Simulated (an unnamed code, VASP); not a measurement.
**SiO2: VASP beside the unnamed code**

Aim: how closely do two programs agree when they are given the same cell, functional and k mesh?

Program: the unnamed code. Level of theory: plane waves, with VASP 6.6.1 beside it; single point at PBEsol, single point at LDA and zone-centre phonons at LDA. Results are calculated unless marked as measured.

## 1. Set-up

The structure is trigonal, space group P3_121 (No. 152). The conventional cell has a = 4.902 Å, b = 4.902 Å, c = 5.399 Å, α = 90.00°, β = 90.00°, γ = 120.00°. Nearest to Si lie 4 O at 1.61 to 1.62 Å. Nearest to O lie 2 Si at 1.61 to 1.62 Å. Farther neighbours and most contacts between anions are not listed.

## 2. The unnamed code: single point, PBEsol

The unnamed code runs on its default PAW (the set named soft_2) files.

With cell and atoms fixed, the geometry can't cause a difference; cores, projectors, grids and the points listed under the comparison can.

Input file input.yaml:

```yaml
crystal:
  lattice:
    - [4.9019, 0.0, 0.0]
    - [-2.45095, 4.24516993, 0.0]
    - [0.0, 0.0, 5.3988]
  atoms:
    - { symbol: Si, position: [0.4673, 0.0, 0.33333333] }
    - { symbol: Si, position: [0.0, 0.4673, 0.66666667] }
    - { symbol: Si, position: [0.5327, 0.5327, 0.0] }
    - { symbol: O, position: [0.413, 0.2711, 0.2172] }
    - { symbol: O, position: [0.7289, 0.1419, 0.55053333] }
    - { symbol: O, position: [0.8581, 0.587, 0.88386667] }
    - { symbol: O, position: [0.2711, 0.413, 0.7828] }
    - { symbol: O, position: [0.1419, 0.7289, 0.44946667] }
    - { symbol: O, position: [0.587, 0.8581, 0.11613333] }
hamiltonian:
  xc: pbesol
  pseudopotentials: { kind: paw }
kpoints:
  mp_grid: { grid: [6, 6, 4] }
scf:
  occupations: { method: gaussian, width: 0.05 }
  n_extra_bands: 6
output:
  forces: true
  stress: true
  eigenvalues: true
```

Run with:

```
$ dft run input.yaml --threads 4 --pin off --max-ram 9216MiB --backend cpu --events-out ev --progress --plain --runs-dir out
```

Numbers of over 12 decimals in the logs are rounded to 6 here.

What it wrote:

```text
scf.n_extra_bands = 6 over 24 filled bands (N_el = 48.0): the run solves 30 bands
Engine: dft, aarch64-unknown-linux-gnu
Pseudopotentials: kind: paw
Pseudopotential: Si, paw, valence charge 4, recommended cutoff 420 eV (normal), Si.paw
Pseudopotential: O, paw, valence charge 6, recommended cutoff 420 eV (normal), O.paw
Functional definition: PBEsol
  exchange = pbesol_x
  correlation = pbesol_c
Crystal: 9 atoms, lattice volume = 112.346 Å³
Basis set: ecut = 420 eV, 2197 PW (Γ), exchange–correlation on 72×72×80 points (8 copies of the dense FFT grid, shifted against one another)
Bands: 30, of which v1, the nominal top of the filled ones, is band 24 counted from 1 (23 counted from 0)
Symmetry: 6 space group operations
Space group: P3121 (ITA 152), of the structure as read, at distance tolerance 4.8e-5 Å
k-points: 24 of 144 (time reversal used)
Non-local potential: Si, projectors of the file, l = 0: 2, l = 1: 2, l = 2: 2
Non-local potential: O, projectors of the file, l = 0: 2, l = 1: 2, l = 2: 1
PAW form: soft (Blöchl's): semilocal exchange-correlation on the pseudo side does not see the compensation charge
PAW frozen core: Si, regenerated for the run's functional, and the local potential with it (the file was generated under x = pbe(κ = 0.804, μ = 0.219515), c = pbe(β = 0.066725))
PAW frozen core: O, regenerated for the run's functional, and the local potential with it (the file was generated under x = pbe(κ = 0.804, μ = 0.219515), c = pbe(β = 0.066725))
PAW one-centre angular grid: Si, 110 points (default); XC on 64 Gauss nodes
PAW one-centre angular grid: O, 110 points (default); XC on 64 Gauss nodes
Initial density: superposition of atomic densities (neutral atoms: chi_scale 0, normalization atom), corrected by the library's trained network
Initial wavefunctions: pseudopotential atomic-orbital guess
Functional: x = pbesol(κ = 0.804, μ = 0.123457), c = pbesol(β = 0.046)
SCF iter   1: F=—  HF=-5239.849166 eV  |F-HF|=—  |Δ(HF+E_count)|=         —  Δρ=1.21e-2  dr2=1.25e-1  ethr=1.77e-3  ⟨swp⟩=7.1  Hψ=3927  notcnv=0  defer=5
preconditioner: auto → Resta (q_TF=auto, 2.368 Å⁻¹)  ε∞=3.3  [insulator: Δε(μ)=5.762 eV  Ē_g=16.156 eV  σ=0.050 eV  W_gap=1.00  n_scr=22 (ndim 8)  ℏωp=24.3 eV  f_vac=0.107  D(μ)=0.00/eV (n_scr^D=0)  ε∞_Penn≈3.3]
SCF iter   2: F=—  HF=-5239.813407 eV  |F-HF|=—  |Δ(HF+E_count)|=   3.58e-2  Δρ=1.55e-3  dr2=1.11e-3  ethr=2.60e-4  ⟨swp⟩=2.1  Hψ=1436  notcnv=0  defer=39
SCF iter   3: F=—  HF=-5239.813871 eV  |F-HF|=—  |Δ(HF+E_count)|=   4.64e-4  Δρ=7.91e-4  dr2=4.47e-4  ethr=2.31e-6  ⟨swp⟩=2.4  Hψ=1232  notcnv=0  defer=39
SCF iter   4: F=—  HF=-5239.814092 eV  |F-HF|=—  |Δ(HF+E_count)|=   2.20e-4  Δρ=3.52e-4  dr2=9.70e-5  ethr=9.30e-7  ⟨swp⟩=1.0  Hψ=681  notcnv=0  defer=39
SCF iter   5: F=—  HF=-5239.814139 eV  |F-HF|=—  |Δ(HF+E_count)|=   4.71e-5  Δρ=7.40e-5  dr2=5.18e-6  ethr=2.02e-7  ⟨swp⟩=2.9  Hψ=1194  notcnv=0  defer=39
SCF iter   6: F=-5239.814144 eV  HF=-5239.814143 eV  |F-HF|=1.26e-7  |Δ(HF+E_count)|=   4.70e-6  Δρ=8.41e-6  dr2=8.99e-8  ethr=2.08e-10  ⟨swp⟩=9.5  Hψ=4073  notcnv=0
SCF 1 converged in 6 iterations: F = -5239.814144 eV  dr2 = 8.99e-8
  greatest PAW one-centre occupation: 0.862 electrons in one spin orbital (limit 2), on the O atom at site 8 (counted from 0), in its partial waves of l = 0
SCF converged after 6 iterations
Free energy (F): -5239.814144 eV
Harris-Foulkes:  -5239.814143 eV  (|F-HF|=1.26e-7)
Internal energy: -5239.814144 eV  (E = F + TS)
E sigma→0 (E₀):  -5239.814144 eV
Fermi energy:    5.454525 eV
--- Per-component energies (eV) ---
  E_band       = -205.670281
  E_kinetic    = 1205.978601
  E_local      = -2925.159346  (includes V_loc(G=0)·N_el)
  E_nonlocal   = 364.027238
  E_hartree    = 1043.377214
  E_xc         = -605.529404
  E_vxc        = -707.123045  (∫ρ·V_xc dr)
  E_paw        = -2418.247798  (= ΣΔE_a)
  E_vpaw       = -230.175779  (= ΣTr[D̂ρ^β])
  E_aug_tail   = 0.015606  (compensation charges beyond the density's cutoff)
  E_ewald      = -1904.582664
  E_core_change = 0.306409  (= ΣΔE_core)
  E_smearing   = -0.000000  (= −TS)
  E_closure    = -0.000000  (closes the sum)
  Σ components = -5239.814144   (vs F -5239.814144, Δ=0.00e0)
--- Forces (eV/Å), atoms counted from 1 ---
  atom   1  Si     0.15149430    -0.00000000     0.00000000
  atom   2  Si    -0.07574715     0.13119791    -0.00000000
  atom   3  Si    -0.07574715    -0.13119791     0.00000000
  atom   4  O     -0.23881231     0.06696510     0.04334771
  atom   5  O      0.06141267    -0.24030008     0.04334771
  atom   6  O      0.17739964     0.17333498     0.04334771
  atom   7  O      0.17739964    -0.17333498    -0.04334771
  atom   8  O     -0.23881231    -0.06696510    -0.04334771
  atom   9  O      0.06141267     0.24030008    -0.04334771
  max |Σ_I F_I| component: 2.08e-17 eV/Å
--- Stress (GPa, compression-positive) ---
        3.848748       0.000000       0.000000
        0.000000       3.848748       0.000000
        0.000000       0.000000       3.416756
  P = ⅓ Tr σ = 3.7048 GPa (37.048 kbar)
--- Band table (eV; the first three rows and the last of 24) ---
  k-point 0: bands = [... 20 lower, 1.4990, 1.7676, 2.2065, 2.2065, 8.3911, 11.6791, 11.6791, 12.2127, ... 2 higher]
  k-point 1: bands = [... 20 lower, 1.4187, 1.9285, 2.3018, 2.4134, 8.9986, 11.5055, 11.6628, 11.6660, ... 2 higher]
  k-point 2: bands = [... 20 lower, 1.2861, 2.2722, 2.2722, 2.4340, 10.3622, 10.3622, 11.4454, 12.0956, ... 2 higher]
  k-point 23: bands = [... 20 lower, 1.5791, 1.7555, 1.9300, 1.9300, 11.4292, 12.1534, 12.1534, 12.4797, ... 2 higher]
```

Run time: 2.3 s. Hardware: 4 threads of Arm Neoverse V1, shared host; peak memory 0.37 GiB.

The column dr2 measures how far the density is from self-consistency, as an energy; F and HF (Harris–Foulkes) agree once it is small.

The run ends at a pressure of 3.70 GPa, with forces up to 0.25 eV/Å.

## 3. VASP: single point, PBEsol

The same cell, functional, mesh and smearing now go to VASP, with its own data sets and cutoff.

Lines of VASP's logs that name or quote its potential files are left out.

Input file INCAR:

```
SYSTEM = SiO2
PREC = Accurate
ENCUT = 520
EDIFF = 1E-05
NELM = 100
ISMEAR = 0
SIGMA = 0.05
LREAL = .FALSE.
ALGO = Normal
GGA = PS
NBANDS = 33
LORBIT = 11
LWAVE = .FALSE.
LCHARG = .FALSE.
KPAR = 16
```

Input file POSCAR:

```
SiO2
1.0
    4.9019000000      0.0000000000      0.0000000000
   -2.4509500000      4.2451699300      0.0000000000
    0.0000000000      0.0000000000      5.3988000000
Si O
3 6
Direct
    0.4673000000      0.0000000000      0.3333333300
    0.0000000000      0.4673000000      0.6666666700
    0.5327000000      0.5327000000      0.0000000000
    0.4130000000      0.2711000000      0.2172000000
    0.7289000000      0.1419000000      0.5505333300
    0.8581000000      0.5870000000      0.8838666700
    0.2711000000      0.4130000000      0.7828000000
    0.1419000000      0.7289000000      0.4494666700
    0.5870000000      0.8581000000      0.1161333300
```

Input file KPOINTS:

```
Automatic mesh
0
Gamma
6 6 4
0 0 0
```

Potentials, in the order of the species: Si and O (PBE family, release 64).

Run with:

```
$ mpirun -np 16 vasp_std
```

What it wrote:

```text
[banner, memory and clock lines left out]
running   16 mpi-ranks, on    1 nodes
 distrk:  each k-point on    1 cores,   16 groups
 distr:  one band on    1 cores,    1 groups

 POSCAR found type information on POSCAR SiO
 POSCAR found :  2 types and       9 ions
|                                                                             |
|           W    W    AA    RRRRR   N    N  II  N    N   GGGG   !!!           |
|           W    W   A  A   R    R  NN   N  II  NN   N  G    G  !!!           |
|           W    W  A    A  R    R  N N  N  II  N N  N  G       !!!           |
|           W WW W  AAAAAA  RRRRR   N  N N  II  N  N N  G  GGG   !            |
|           WW  WW  A    A  R   R   N   NN  II  N   NN  G    G                |
|           W    W  A    A  R    R  N    N  II  N    N   GGGG   !!!           |
|                                                                             |
|     For optimal performance we recommend to set                             |
|       NCORE = 2 up to number-of-cores-per-socket                            |
|     NCORE specifies how many cores store one orbital (NPAR=cpu/NCORE).      |
|     This setting can greatly improve the performance of VASP for DFT.       |
|     The default, NCORE=1 might be grossly inefficient on modern             |
|     multi-core architectures or massively parallel machines. Do your        |
|     Unfortunately you need to use the default for GW and RPA                |
|     calculations (for HF NCORE is supported but not extensively tested      |
|     yet).                                                                   |
|                                                                             |

|                                                                             |
|               ----> ADVICE to this user running VASP <----                  |
|                                                                             |
|     You enforced a specific xc type in the INCAR file but a different       |
|     [... a line on the potential file left out ...]
|     I HOPE YOU KNOW WHAT YOU ARE DOING!                                     |
|                                                                             |

 LDA part: xc-table for (Slater+PW92), standard interpolation
 POSCAR, INCAR and KPOINTS ok, starting setup
 FFT: planning ... GRIDC
 FFT: planning ... GRID_SOFT
 FFT: planning ... GRID
 WAVECAR not read
 entering main loop
       N       E                     dE             d eps       ncg     rms          rms(c)
DAV:   1     0.276128416324E+03    0.27613E+03   -0.25337E+04  1584   0.135E+03
DAV:   2    -0.643908772053E+02   -0.34052E+03   -0.32907E+03  2021   0.307E+02
DAV:   3    -0.825114544333E+02   -0.18121E+02   -0.18044E+02  2015   0.754E+01
DAV:   4    -0.827099161096E+02   -0.19846E+00   -0.19826E+00  1968   0.885E+00
DAV:   5    -0.827129660007E+02   -0.30499E-02   -0.30486E-02  2000   0.108E+00    0.251E+01
DAV:   6    -0.740593433188E+02    0.86536E+01   -0.32249E+01  1879   0.303E+01    0.123E+01
DAV:   7    -0.739874458610E+02    0.71897E-01   -0.88525E-01  1976   0.468E+00    0.450E+00
DAV:   8    -0.739565083899E+02    0.30937E-01   -0.46325E-02  1936   0.163E+00    0.154E+00
DAV:   9    -0.739608705371E+02   -0.43621E-02   -0.17704E-02  1944   0.963E-01    0.332E-01
DAV:  10    -0.739624877677E+02   -0.16172E-02   -0.31354E-03  1936   0.295E-01    0.919E-02
DAV:  11    -0.739624652038E+02    0.22564E-04   -0.93268E-04  1984   0.176E-01    0.220E-02
DAV:  12    -0.739624682739E+02   -0.30701E-05   -0.36558E-05  1808   0.361E-02
   1 F= -.73962468E+02 E0= -.73962468E+02  d E =-.123217E-16
```

From OUTCAR (step 3):

```text
ion  position               nearest neighbor table
   1  0.467  0.000  0.333-   4 1.61   8 1.61   5 1.62   9 1.62   3 3.05   3 3.05   2 3.05   2 3.05

  LATTYP: Found a hexagonal cell.
 ALAT       =     4.9019000000
 C/A-ratio  =     1.1013688570

 Subroutine GETGRP returns: Found  6 space group operations
 (whereof  2 operations were pure point group operations)

The static configuration has the point symmetry C_2 .
 The point group associated with its full space group is D_3 .

 Found     24 irreducible k-points:

   k-points           NKPTS =     24   k-points in BZ     NKDIM =     24   number of bands    NBANDS=     33

   dimension x,y,z NGX =    36 NGY =   36 NGZ =   40
   dimension x,y,z NGXF=    72 NGYF=   72 NGZF=   80

   ENCUT  =  520.0 eV  38.22 Ry    6.18 a.u.   9.11  9.11 10.04*2*pi/ulx,y,z

   NELECT =      48.0000    total number of electrons

 k-points in reciprocal lattice and weights: Automatic mesh
   0.00000000  0.00000000  0.00000000       0.007
   0.16666667  0.00000000  0.00000000       0.042
   0.33333333  0.00000000  0.00000000       0.042
   0.50000000  0.00000000  0.00000000       0.021
   0.16666667  0.16666667  0.00000000       0.042
   0.33333333  0.16666667  0.00000000       0.083
   0.33333333  0.33333333  0.00000000       0.014
   0.00000000  0.00000000  0.25000000       0.014
   0.16666667  0.00000000  0.25000000       0.042
[...]
0.33333333  0.16666667  0.50000000       0.083
   0.33333333  0.33333333  0.50000000       0.014

 average (electrostatic) potential at core
       1 -86.0890       2 -86.0890       3 -86.0890       4 -72.2744       5 -72.2744
       6 -72.2744       7 -72.2744       8 -72.2744       9 -72.2744

 E-fermi :   1.3475

 k-point     1 :       0.0000    0.0000    0.0000
  band No.  band energies     occupation
    ...
     20       0.0530      2.00000
     21       0.0530      2.00000
     22       0.3212      2.00000
     23       0.7540      2.00000
     24       0.7540      2.00000
     25       6.9402      0.00000
     26      10.2108      0.00000
     27      10.2108      0.00000
     28      10.7498      0.00000
     29      10.7498      0.00000
    ...

 k-point     2 :       0.1667    0.0000    0.0000
  band No.  band energies     occupation
    ...
     20      -0.0059      2.00000
     21       0.0568      2.00000
     22       0.2388      2.00000
     23       0.8054      2.00000
     24       0.8413      2.00000
     25       7.3714      0.00000
     26      10.2139      0.00000
     27      10.2680      0.00000
     28      10.7467      0.00000
     29      10.8807      0.00000
    ...

 k-point     3 :       0.3333    0.0000    0.0000
  band No.  band energies     occupation
    ...
     20      -0.0444      2.00000
     21       0.0359      2.00000
     22       0.2406      2.00000
     23       0.8224      2.00000
     24       0.9727      2.00000
     25       8.3828      0.00000
     26      10.2702      0.00000
     27      10.3517      0.00000
     28      10.8476      0.00000
     29      11.2327      0.00000
    ...

  Total        3.1788601      3.1788601      2.8892665      0.0000000      0.0000000      0.0000000
  in kB       45.3341247     45.3341248     41.2041941      0.0000000      0.0000000      0.0000000
  external PRESSURE =      43.9574812 kB  Pullay stress =       0.0000000 kB

  energy-cutoff  :      520.00
  volume of cell :      112.35
      direct lattice vectors                 reciprocal lattice vectors
     4.901900000  0.000000000  0.000000000     0.204002530  0.117780915  0.000000000
    -2.450950000  4.245169930  0.000000000     0.000000000  0.235561831  0.000000000
     0.000000000  0.000000000  5.398800000     0.000000000  0.000000000  0.185226347

 POSITION                                       TOTAL-FORCE (eV/Angst)
 -----------------------------------------------------------------------------------
      2.29066      0.00000      1.79960         0.137720     -0.000000     -0.000000
     -1.14533      1.98377      3.59920        -0.068860      0.119269      0.000000
      1.30562      2.26140      0.00000        -0.068860     -0.119269      0.000000
      1.36003      1.15087      1.17262        -0.256523      0.078319      0.051548
      3.22521      0.60239      2.97222         0.060436     -0.261315      0.051548
      2.76761      2.49191      4.77182         0.196088      0.182996      0.051548
      0.31666      1.75326      4.22618         0.196088     -0.182996     -0.051548
     -1.09092      3.09430      2.42658        -0.256523     -0.078319     -0.051548
      0.77426      3.64278      0.62698         0.060436      0.261315     -0.051548
 -----------------------------------------------------------------------------------
    total drift:                                0.000031     -0.000006      0.000001

  FREE ENERGIE OF THE ION-ELECTRON SYSTEM (eV)
  ---------------------------------------------------
  free  energy   TOTEN  =       -73.9624682739 eV

  energy  without entropy=      -73.9624682739  energy(sigma->0) =      -73.96246827

 total charge
# of ion       s       p       d       tot
------------------------------------------
    1        0.653   1.019   0.000   1.672
    2        0.653   1.019   0.000   1.672
    3        0.653   1.019   0.000   1.672
    4        1.547   3.691   0.000   5.238
    5        1.547   3.691   0.000   5.238
    6        1.547   3.691   0.000   5.238
    7        1.547   3.691   0.000   5.238
    8        1.547   3.691   0.000   5.238
    9        1.547   3.691   0.000   5.238
--------------------------------------------------
tot         11.238  25.204   0.000  36.442

[... 3 further parts left out ...]
```

The run ends at a pressure of 4.40 GPa, with forces up to 0.27 eV/Å.

## 4. Comparison

Known differences besides the PAW data sets themselves: the cutoff is 420 eV in the unnamed code and 520 eV in VASP; the unnamed code makes its cores anew for this functional, VASP keeps those of its PBE data sets; VASP leaves aspherical gradient terms in its spheres out (LASPH is not set), the unnamed code keeps them. Total energies have different zeros and are not compared.

Compared:

```tsv
quantity	unnamed code	VASP	difference
pressure (GPa)	3.70	4.40	-0.69
gap on the k mesh (eV)	5.873	5.872	+0.002
```

Forces (eV/Å; atoms numbered as in POSCAR):

```tsv
atom	unnamed code x, y, z	VASP x, y, z
Si1	0.151, 0.000, 0.000	0.138, 0.000, 0.000
Si2	-0.076, 0.131, 0.000	-0.069, 0.119, 0.000
Si3	-0.076, -0.131, 0.000	-0.069, -0.119, 0.000
O4	-0.239, 0.067, 0.043	-0.257, 0.078, 0.052
O5	0.061, -0.240, 0.043	0.060, -0.261, 0.052
O6	0.177, 0.173, 0.043	0.196, 0.183, 0.052
O7	0.177, -0.173, -0.043	0.196, -0.183, -0.052
O8	-0.239, -0.067, -0.043	-0.257, -0.078, -0.052
O9	0.061, 0.240, -0.043	0.060, 0.261, -0.052
```

The forces differ by 12 meV/Å r.m.s., which is 8.5 % of the r.m.s. force of 0.14 eV/Å (both taken over all components). The unnamed code's pressure holds a Pulay correction of 0.65 GPa; VASP's holds none.

(Continued in part 2 of 2.)

[Lines on the potential files, build, host, timing and source positions are cut from VASP's logs without a mark.]

[Logs are printed without paths, hosts, clocks, repeated set-up lines and the standing remarks that a program may print on its own settings, such as how far it seeks lower states.]

[Hosts, paths, dates, database ids (printed as entryN), source tags and the programs' standing remarks are cut or masked in the printed files.]
